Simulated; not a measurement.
# Al2O3 (R-3c): Ba in place of Al

What happens around Ba in place of Al in Al2O3 (R-3c)? The defect sits in a supercell of 40 host atoms, whose cell is held, in several charge states.

Program: an electronic-structure code. Level of theory: DFT PBE, scalar-relativistic, plane waves, PAW. These are calculated values, not measurements.

4 further runs of the same task are left out: 4 set aside as unsound or not needed.

### Step 1. The starting structure

The cell holds 40 atoms (Al15BaO24): a = 7.069 Å, b = 7.069 Å, c = 7.069 Å, α = 85.73°, β = 85.73°, γ = 85.73°.

The coordinates of this cell stand in the input of its own run.

The host was relaxed before at PBE: a = 4.809 Å, b = 4.809 Å, c = 13.125 Å, α = 90.00°, β = 90.00°, γ = 120.00° (conventional cell), 8.761 Å³/atom.

Places, in fractions of the supercell: Ba in place of Al at (0.148, 0.148, 0.148). The start keeps the symmetry of the ideal site.

### Step 2. Band edges of the host over the zone

File input.yaml:

```yaml
crystal:
  lattice:
    - [2.4042988063, 1.3881225631, 4.374911747]
    - [-2.4042988063, 1.3881225631, 4.374911747]
    - [0.0, -2.7762451261, 4.374911747]
  atoms:
    - { symbol: Al, position: [0.1478748935, 0.1478748935, 0.1478748935] }
    - { symbol: Al, position: [0.3521251065, 0.3521251065, 0.3521251065] }
    - { symbol: Al, position: [0.6478748935, 0.6478748935, 0.6478748935] }
    - { symbol: Al, position: [0.8521251065, 0.8521251065, 0.8521251065] }
    - { symbol: O, position: [0.9438371958, 0.5561628042, 0.25] }
    - { symbol: O, position: [0.4438371958, 0.75, 0.0561628042] }
    - { symbol: O, position: [0.5561628042, 0.25, 0.9438371958] }
    - { symbol: O, position: [0.25, 0.9438371958, 0.5561628042] }
    - { symbol: O, position: [0.75, 0.0561628042, 0.4438371958] }
    - { symbol: O, position: [0.0561628042, 0.4438371958, 0.75] }
basis:
  ecutwfc: 420
  xc_grid: 2
kpoints:
  mp_grid: { grid: [6, 6, 6] }
  band_path: { path: [VBM, CBM], npoints: 2 }
hamiltonian:
  xc: pbe
scf:
  occupations: { method: gaussian, width: 0.02 }
output:
  forces: true
  stress: true
  eigenvalues: true
```

Command:

```console
dft run input.yaml --threads 8 --pin off --max-ram 16384MiB --backend cpu --events-out ev --progress --plain --runs-dir out
```

What it wrote, shortened:

```text
Warning: RAYON_NUM_THREADS=8 ignored (pool sized by the plan → 8); use --threads N
[...]
Pseudopotentials: kind: paw
Pseudopotential: Al, paw, valence charge 3, recommended cutoff 420 eV (normal), Al.paw
Pseudopotential: O, paw, valence charge 6, recommended cutoff 420 eV (normal), O.paw
Functional definition: PBE
[...]
Crystal: 10 atoms, lattice volume = 87.607 Å³
Basis set: ecut = 420 eV, 1707 PW (Γ), exchange–correlation on 72×72×72 points (8 copies of the dense FFT grid, shifted against one another)
Bands: 34, of which v1, the nominal top of the filled ones, is band 24 counted from 1 (23 counted from 0)
Symmetry: 12 space group operations
Space group: R-3c (ITA 167), of the structure as read, at distance tolerance 4.4e-5 Å
[...]
E sigma→0 (E₀):  -5569.608871 eV
Fermi energy:    10.283999 eV
[...]
--- Forces (eV/Å), atoms counted from 1 ---
  atom   1  Al     0.00000000    -0.00000000    -0.00417548
  atom   2  Al     0.00000000     0.00000000     0.00417548
  atom   3  Al    -0.00000000    -0.00000000    -0.00417548
  atom   4  Al    -0.00000000     0.00000000     0.00417548
  atom   5  O     -0.00205569     0.00000000     0.00000000
  atom   6  O     -0.00102785    -0.00178028     0.00000000
  atom   7  O      0.00102785     0.00178028    -0.00000000
  atom   8  O      0.00102785    -0.00178028     0.00000000
[...]
--- Stress (GPa, compression-positive) ---
        0.015939       0.000000       0.000000
        0.000000       0.015939      -0.000000
        0.000000      -0.000000      -0.008707
  P = ⅓ Tr σ = 0.0077 GPa (0.077 kbar)
--- Band table (eV; the first three rows and the last of 32) ---
[...]
```

It took 2.1 s on 8 threads of Arm Neoverse V2, shared host; peak memory 0.49 GiB.

Result: volume 8.761 Å³/atom, pressure 0.01 GPa, mesh gap 5.85 eV.

The search over the zone gives a gap of 5.85 eV.

### Step 3. Dielectric tensors of the host, without U

Edit input.yaml of step 2 so:

```diff
@@ -18,6 +18,4 @@
   ecutwfc: 420
-  xc_grid: 2
 kpoints:
   mp_grid: { grid: [6, 6, 6] }
-  band_path: { path: [VBM, CBM], npoints: 2 }
 hamiltonian:
@@ -25,6 +23,7 @@
 scf:
-  occupations: { method: gaussian, width: 0.02 }
-output:
-  forces: true
-  stress: true
-  eigenvalues: true
+  occupations: { method: fixed }
+output: {}
+phonons:
+  method: dfpt
+  dielectric: true
+  rigid_motions: translations
```

Command:

```console
dft run input.yaml --threads 8 --pin off --max-ram 16384MiB --backend cpu --events-out ev --progress --plain --runs-dir out
```

What it wrote, shortened:

```text
Warning: RAYON_NUM_THREADS=8 ignored (pool sized by the plan → 8); use --threads N
[...]
[... 4 set-up lines as earlier in the session ...]
[...]
Crystal: 10 atoms, lattice volume = 87.607 Å³
[...]
        406.01      2             0.0000
        414.36      2            43.9283
        424.84      2             0.0000
        482.91      1             1.8442
        510.71      1             0.0000
        536.50      2            80.3508
        549.92      2             0.0000
        577.49      1             0.0000
        601.20      2             4.7554
        609.39      1             0.0000
        663.37      1             0.0000
        712.27      2             0.0000
        718.01      1             0.0000
        833.85      1            63.2719
```

It took 42 s on 8 threads of Arm Neoverse V2, shared host; peak memory 1.6 GiB.

ε∞ = 3.27 and ε0 = 10.96 (means of the diagonals); ε0 goes into the corrections for charged cells.

### Step 4. The perfect crystal in the supercell of 40 atoms

File input.yaml:

```yaml
crystal:
  lattice:
    - [-4.8085976127, -2.7762451261, 4.374911747]
    - [4.8085976127, -2.7762451261, 4.374911747]
    - [0.0, 5.5524902522, 4.374911747]
  atoms:
    - { symbol: Al, position: [0.1478748935, 0.1478748935, 0.1478748935] }
    - { symbol: Al, position: [0.6478748935, 0.6478748935, 0.1478748935] }
    - { symbol: Al, position: [0.6478748935, 0.1478748935, 0.6478748935] }
    - { symbol: Al, position: [0.1478748935, 0.6478748935, 0.6478748935] }
    - { symbol: Al, position: [0.3521251065, 0.3521251065, 0.3521251065] }
    - { symbol: Al, position: [0.8521251065, 0.8521251065, 0.3521251065] }
    - { symbol: Al, position: [0.8521251065, 0.3521251065, 0.8521251065] }
    - { symbol: Al, position: [0.3521251065, 0.8521251065, 0.8521251065] }
    - { symbol: Al, position: [0.6478748935, 0.6478748935, 0.6478748935] }
    - { symbol: Al, position: [0.1478748935, 0.1478748935, 0.6478748935] }
    - { symbol: Al, position: [0.1478748935, 0.6478748935, 0.1478748935] }
    - { symbol: Al, position: [0.6478748935, 0.1478748935, 0.1478748935] }
    - { symbol: Al, position: [0.8521251065, 0.8521251065, 0.8521251065] }
    - { symbol: Al, position: [0.3521251065, 0.3521251065, 0.8521251065] }
    - { symbol: Al, position: [0.3521251065, 0.8521251065, 0.3521251065] }
    - { symbol: Al, position: [0.8521251065, 0.3521251065, 0.3521251065] }
    - { symbol: O, position: [0.4030814021, 0.5969185979, 0.75] }
    - { symbol: O, position: [0.9030814021, 0.0969185979, 0.75] }
    - { symbol: O, position: [0.9030814021, 0.5969185979, 0.25] }
    - { symbol: O, position: [0.4030814021, 0.0969185979, 0.25] }
    - { symbol: O, position: [0.4030814021, 0.25, 0.5969185979] }
    - { symbol: O, position: [0.9030814021, 0.75, 0.5969185979] }
    - { symbol: O, position: [0.9030814021, 0.25, 0.0969185979] }
    - { symbol: O, position: [0.4030814021, 0.75, 0.0969185979] }
    - { symbol: O, position: [0.5969185979, 0.75, 0.4030814021] }
    - { symbol: O, position: [0.0969185979, 0.25, 0.4030814021] }
    - { symbol: O, position: [0.0969185979, 0.75, 0.9030814021] }
    - { symbol: O, position: [0.5969185979, 0.25, 0.9030814021] }
    - { symbol: O, position: [0.75, 0.4030814021, 0.5969185979] }
    - { symbol: O, position: [0.25, 0.9030814021, 0.5969185979] }
    - { symbol: O, position: [0.25, 0.4030814021, 0.0969185979] }
    - { symbol: O, position: [0.75, 0.9030814021, 0.0969185979] }
    - { symbol: O, position: [0.25, 0.5969185979, 0.4030814021] }
    - { symbol: O, position: [0.75, 0.0969185979, 0.4030814021] }
    - { symbol: O, position: [0.75, 0.5969185979, 0.9030814021] }
    - { symbol: O, position: [0.25, 0.0969185979, 0.9030814021] }
    - { symbol: O, position: [0.5969185979, 0.4030814021, 0.25] }
    - { symbol: O, position: [0.0969185979, 0.9030814021, 0.25] }
    - { symbol: O, position: [0.0969185979, 0.4030814021, 0.75] }
    - { symbol: O, position: [0.5969185979, 0.9030814021, 0.75] }
basis:
  ecutwfc: 420
  xc_grid: 2
kpoints:
  mp_grid: { grid: [2, 2, 2], shift: [0.5, 0.5, 0.5] }
hamiltonian:
  xc: pbe
scf:
  occupations: { method: gaussian, width: 0.02 }
output:
  forces: true
  stress: true
  eigenvalues: true
```

Command:

```console
dft run input.yaml --threads 8 --pin off --max-ram 16384MiB --backend cpu --events-out ev --progress --plain --runs-dir out
```

What it wrote, shortened:

```text
Warning: RAYON_NUM_THREADS=8 ignored (pool sized by the plan → 8); use --threads N
[...]
[... 4 set-up lines as earlier in the session ...]
[...]
Crystal: 40 atoms, lattice volume = 350.426 Å³
[...]
  atom   4  Al    -0.00000000     0.00000000    -0.00437425
  atom   5  Al    -0.00000000     0.00000000     0.00437425
  atom   6  Al    -0.00000000     0.00000000     0.00437425
  atom   7  Al    -0.00000000     0.00000000     0.00437425
  atom   8  Al     0.00000000     0.00000000     0.00437425
[...]
--- Stress (GPa, compression-positive) ---
        0.019497       0.000000       0.000000
        0.000000       0.019497      -0.000000
        0.000000      -0.000000       0.000491
  P = ⅓ Tr σ = 0.0132 GPa (0.132 kbar)
--- Band table (eV) ---
[...]
```

Run time: 1.6 s. Hardware: 8 threads of Arm Neoverse V2, shared host; peak memory 0.78 GiB.

Read off: volume 8.761 Å³/atom, pressure 0.01 GPa, gap on the mesh 6.95 eV.

### Step 5. Charge 0, atoms relaxed

Edit input.yaml of step 4 so:

```diff
@@ -6,3 +6,3 @@
   atoms:
-    - { symbol: Al, position: [0.1478748935, 0.1478748935, 0.1478748935] }
+    - { symbol: Ba, position: [0.1478748935, 0.1478748935, 0.1478748935], spin: 0.143 }
     - { symbol: Al, position: [0.6478748935, 0.6478748935, 0.1478748935] }
@@ -25,9 +25,9 @@
     - { symbol: O, position: [0.9030814021, 0.5969185979, 0.25] }
-    - { symbol: O, position: [0.4030814021, 0.0969185979, 0.25] }
+    - { symbol: O, position: [0.4030814021, 0.0969185979, 0.25], spin: 0.143 }
     - { symbol: O, position: [0.4030814021, 0.25, 0.5969185979] }
     - { symbol: O, position: [0.9030814021, 0.75, 0.5969185979] }
-    - { symbol: O, position: [0.9030814021, 0.25, 0.0969185979] }
+    - { symbol: O, position: [0.9030814021, 0.25, 0.0969185979], spin: 0.143 }
     - { symbol: O, position: [0.4030814021, 0.75, 0.0969185979] }
     - { symbol: O, position: [0.5969185979, 0.75, 0.4030814021] }
-    - { symbol: O, position: [0.0969185979, 0.25, 0.4030814021] }
+    - { symbol: O, position: [0.0969185979, 0.25, 0.4030814021], spin: 0.143 }
     - { symbol: O, position: [0.0969185979, 0.75, 0.9030814021] }
@@ -36,3 +36,3 @@
     - { symbol: O, position: [0.25, 0.9030814021, 0.5969185979] }
-    - { symbol: O, position: [0.25, 0.4030814021, 0.0969185979] }
+    - { symbol: O, position: [0.25, 0.4030814021, 0.0969185979], spin: 0.143 }
     - { symbol: O, position: [0.75, 0.9030814021, 0.0969185979] }
@@ -41,7 +41,23 @@
     - { symbol: O, position: [0.75, 0.5969185979, 0.9030814021] }
-    - { symbol: O, position: [0.25, 0.0969185979, 0.9030814021] }
+    - { symbol: O, position: [0.25, 0.0969185979, 0.9030814021], spin: 0.143 }
     - { symbol: O, position: [0.5969185979, 0.4030814021, 0.25] }
-    - { symbol: O, position: [0.0969185979, 0.9030814021, 0.25] }
+    - { symbol: O, position: [0.0969185979, 0.9030814021, 0.25], spin: 0.143 }
     - { symbol: O, position: [0.0969185979, 0.4030814021, 0.75] }
     - { symbol: O, position: [0.5969185979, 0.9030814021, 0.75] }
+  host:
+    lattice:
+      - [2.4042988063, 1.3881225631, 4.374911747]
+      - [-2.4042988063, 1.3881225631, 4.374911747]
+      - [0.0, -2.7762451261, 4.374911747]
+    atoms:
+      - { symbol: Al, position: [0.1478748935, 0.1478748935, 0.1478748935] }
+      - { symbol: Al, position: [0.3521251065, 0.3521251065, 0.3521251065] }
+      - { symbol: Al, position: [0.6478748935, 0.6478748935, 0.6478748935] }
+      - { symbol: Al, position: [0.8521251065, 0.8521251065, 0.8521251065] }
+      - { symbol: O, position: [0.9438371958, 0.5561628042, 0.25] }
+      - { symbol: O, position: [0.4438371958, 0.75, 0.0561628042] }
+      - { symbol: O, position: [0.5561628042, 0.25, 0.9438371958] }
+      - { symbol: O, position: [0.25, 0.9438371958, 0.5561628042] }
+      - { symbol: O, position: [0.75, 0.0561628042, 0.4438371958] }
+      - { symbol: O, position: [0.0561628042, 0.4438371958, 0.75] }
 basis:
@@ -55,5 +71,20 @@
   occupations: { method: gaussian, width: 0.02 }
+  lower_state_search: "off"
 output:
   forces: true
-  stress: true
+  stress: false
   eigenvalues: true
+  populations: true
+  charged_corrections:
+    defect_position: [0.14787489, 0.14787489, 0.14787489]
+    epsilon: [[10.177, 0.0, 0.0], [0.0, 10.177, 0.0], [0.0, 0.0, 12.532]]
+  write_density: true
+  write_potential: true
+  elf: true
+  volumetric_format: npy
+magnetization:
+  spin_polarized: true
+relax:
+  adjacent_minimum: "off"
+  f_tol: 0.03
+  max_steps: 40
```

Command:

```console
dft run input.yaml --threads 8 --pin off --max-ram 16384MiB --backend cpu --events-out ev --progress --plain --runs-dir out
```

What it wrote, shortened:

```text
Warning: RAYON_NUM_THREADS=8 ignored (pool sized by the plan → 8); use --threads N
[...]
[... 1 set-up line as earlier in the session ...]
Pseudopotential: Ba, paw, valence charge 10, recommended cutoff 420 eV (normal), Ba.paw
[... 3 set-up lines as earlier in the session ...]
[...]
Crystal: 40 atoms, lattice volume = 350.426 Å³
[...]
Starting moments: Σ|m| = 1.001 μB on 7 of 40 sites; this step starts from the density that it was given
[...]
spin=Collinear: Resta preconditioning applied to the charge; magnetization (m = ρ↑ − ρ↓) channel mixes plain (no charge-response kernel on spin).
[...]
SCF iter   5: F=—  HF=-27677.499140 eV  |F-HF|=—  |Δ(HF+E_count)|=   9.67e-5  Δρ=1.96e-4 (↑1.61e-4 ↓1.96e-4)  dr2=3.19e-4  dr2_m=1.02e-5  M=1.000 μB ∫|m|=1.052 μB  β_m=0.64  ethr=6.23e-7  ⟨swp⟩=2.0  Hψ=862  notcnv=0  defer=143
```

### Step 6. The log goes on: Ba_Al, charge +0, atoms relaxed at the host's cell

The log, continued, shortened:

```text
[...]
SCF iter   6: F=-27677.499099 eV  HF=-27677.499097 eV  |F-HF|=1.71e-6  |Δ(HF+E_count)|=   4.23e-5  Δρ=3.97e-5 (↑3.51e-5 ↓3.97e-5)  dr2=1.26e-5  dr2_m=7.49e-7  M=1.000 μB ∫|m|=1.053 μB  β_m=0.81  ethr=5.03e-8  ⟨swp⟩=21.2  Hψ=5872  notcnv=0
[...]
  atom   1  Ba     0.00000000    -0.00000000    -0.00360435
  atom   2  Al    -0.00019014     0.00022149     0.00014931
  atom   3  Al     0.00028688     0.00005392     0.00014931
  atom   4  Al    -0.00009674    -0.00027541     0.00014931
  atom   5  Al    -0.00000000     0.00000000    -0.00307100
  atom   6  Al     0.00074135     0.00867146     0.00311506
  atom   7  Al     0.00713903    -0.00497775     0.00311506
  atom   8  Al    -0.00788038    -0.00369370     0.00311506
[...]
--- Band table (eV) ---
```

### Step 7. The output, continued: Ba_Al, charge +0, atoms relaxed at the host's cell

Output, continued, shortened:

```text
[...]
--- Relaxed structure (7 steps of the walk, 7 accepted, 0 SCFs on fresh bases) ---
  F+E_penalty+E_count = -27681.80821959 eV   max|allowed force component| = 1.776e-2 eV/Å
  atoms:
    - { symbol: Ba, position: [0.10199693714300566, 0.10199693714300566, 0.10199693714300566] }
    - { symbol: Al, position: [0.6461688677668019, 0.6438786839498611, 0.1495281181143483] }
[...]
    27      O      6.8009     0.0033
    28      O      6.7996     0.0018
    29      O      6.8009     0.0033
    30      O      6.8488     0.0253
    31      O      6.8033     0.0027
    32      O      6.7623     0.0994
    33      O      6.7948     0.0044
    34      O      6.7994     0.0045
    35      O      6.8315     0.1737
    36      O      6.7623     0.0994
    37      O      6.8315     0.1737
    38      O      6.7948     0.0044
    39      O      6.7994     0.0045
  spilling = 0.009023 (of n_electrons = 199.000000)
```

Wall time 44 s (8 threads of Arm Neoverse V2, shared host); peak memory 1.2 GiB.

Step by step:

```tsv
step	energy from step 1 (eV/cell)	largest force component (eV/Å)
1	0.0000	12.7027
2	-8.9992	5.8084
3	-12.3901	1.9598
4	-13.1443	0.8965
5	-13.2588	0.7377
6	-13.3076	0.0654
7	-13.3083	0.0178
```

Step 1 is the start.

The atom that moved most is Ba1, by 0.60 Å.

It ends with free energy -27681.808 eV, no gap on the mesh, cell moment 1.00 μB.

Density in a lattice plane of the grid's cell (edges 7.07 and 7.07 Å, at 0.090 of the third edge), which holds Ba and O.

Ten even steps from '0' (0.05 e/Å³) to '9' (7.33 e/Å³):
```
000000111000000000000000
000001464100000000000000
000002698300000000000121
100001466200000000002674
200000111000000000002797
100000000000000000001353
000000000000000000000010
000000000000000000000000
000000000000000000000000
000000000000000001210000
000000000000000014752000
000000000000000015983100
000000000221000003542000
000000002685100000110000
000000002797200000000000
111110001343100000000000
111111000000000000000000
110011000000000000000000
111111000000000000000000
011111000000000000000000
```
Columns run along the first of these edges and rows up along the second, over one cell in 24 and 20 even steps from the bottom left corner. Atoms in the plane (fractional): Ba at (0.10, 0.10), O at (0.91, 0.76), O at (0.42, 0.27), O at (0.76, 0.41), O at (0.30, 0.85).

ELF in the same plane.

Values, 12 rows by 12 columns:
```
0.08 0.23 0.20 0.80 0.82 0.49 0.05 0.32 0.19 0.03 0.17 0.32
0.71 0.08 0.60 0.72 0.54 0.73 0.04 0.14 0.12 0.11 0.76 0.82
0.84 0.34 0.36 0.81 0.78 0.32 0.06 0.17 0.10 0.32 0.82 0.29
0.81 0.18 0.01 0.09 0.09 0.08 0.11 0.10 0.01 0.20 0.73 0.82
0.16 0.05 0.05 0.16 0.10 0.24 0.23 0.05 0.09 0.29 0.07 0.14
0.06 0.25 0.14 0.08 0.05 0.06 0.06 0.13 0.79 0.84 0.69 0.08
0.05 0.27 0.15 0.04 0.20 0.38 0.12 0.12 0.82 0.31 0.82 0.37
0.04 0.06 0.04 0.12 0.78 0.80 0.76 0.09 0.74 0.81 0.79 0.23
0.61 0.78 0.54 0.11 0.82 0.30 0.84 0.37 0.21 0.36 0.16 0.05
0.89 0.42 0.81 0.49 0.50 0.83 0.80 0.09 0.02 0.14 0.06 0.23
0.84 0.00 0.41 0.77 0.05 0.19 0.18 0.05 0.15 0.29 0.08 0.21
0.80 0.85 0.74 0.22 0.22 0.04 0.06 0.24 0.12 0.09 0.04 0.06
```
Columns run along the first of these edges and rows up along the second, over one cell in 12 and 12 even steps from the bottom left corner. Atoms in the plane (fractional): Ba at (0.10, 0.10), O at (0.91, 0.76), O at (0.42, 0.27), O at (0.76, 0.41), O at (0.30, 0.85).

Both are smooth fields of the valence electrons: close to the nuclei they are not physical.

Spin density (up less down) in a lattice plane of the grid's cell (edges 7.07 and 7.07 Å, at 0.090 of the third edge), which holds Ba and O.

Values in e/Å³, 12 rows by 12 columns:
```
0.00 0.00 0.00 0.14 0.04 0.00 0.00 0.00 0.00 0.00 0.00 0.00
0.00 0.00 0.00 0.06 0.31 0.02 0.00 0.00 0.00 0.00 0.00 0.00
0.00 0.00 0.00 0.01 0.07 0.01 0.00 0.00 0.00 0.00 0.00 0.00
0.00 0.00 0.00 0.00 0.00 0.00 0.00 0.00 0.00 0.00 0.00 0.00
0.00 0.00 0.00 0.00 0.00 0.00 0.00 0.00 0.00 0.00 0.00 0.00
0.00 0.00 0.00 0.00 0.00 0.00 0.00 0.00 0.00 0.00 0.00 0.00
0.00 0.00 0.00 0.00 0.00 0.00 0.00 0.00 0.00 0.00 0.00 0.00
0.00 0.00 0.00 0.00 0.00 0.02 0.01 0.00 0.00 0.00 0.00 0.00
0.01 0.01 0.00 0.00 0.02 0.04 0.01 0.00 0.00 0.00 0.00 0.00
0.05 0.03 0.01 0.00 0.00 0.01 0.00 0.00 0.00 0.00 0.00 0.01
0.01 0.00 0.02 0.01 0.00 0.00 0.00 0.00 0.00 0.00 0.00 0.00
0.00 0.01 0.00 0.00 0.00 0.00 0.00 0.00 0.00 0.00 0.00 0.00
```
Columns run along the first of these edges and rows up along the second, over one cell in 12 and 12 even steps from the bottom left corner. Atoms in the plane (fractional): Ba at (0.10, 0.10), O at (0.91, 0.76), O at (0.42, 0.27), O at (0.76, 0.41), O at (0.30, 0.85).

Outside the cores ELF peaks at 0.87 on the O–Al line, 0.7 Å from O; 0.87 in the shell around O, 0.6 Å from O; 0.86 beside O, off the lines to its neighbours, 0.7 Å from O.

(Continued in part 2 of 2.)
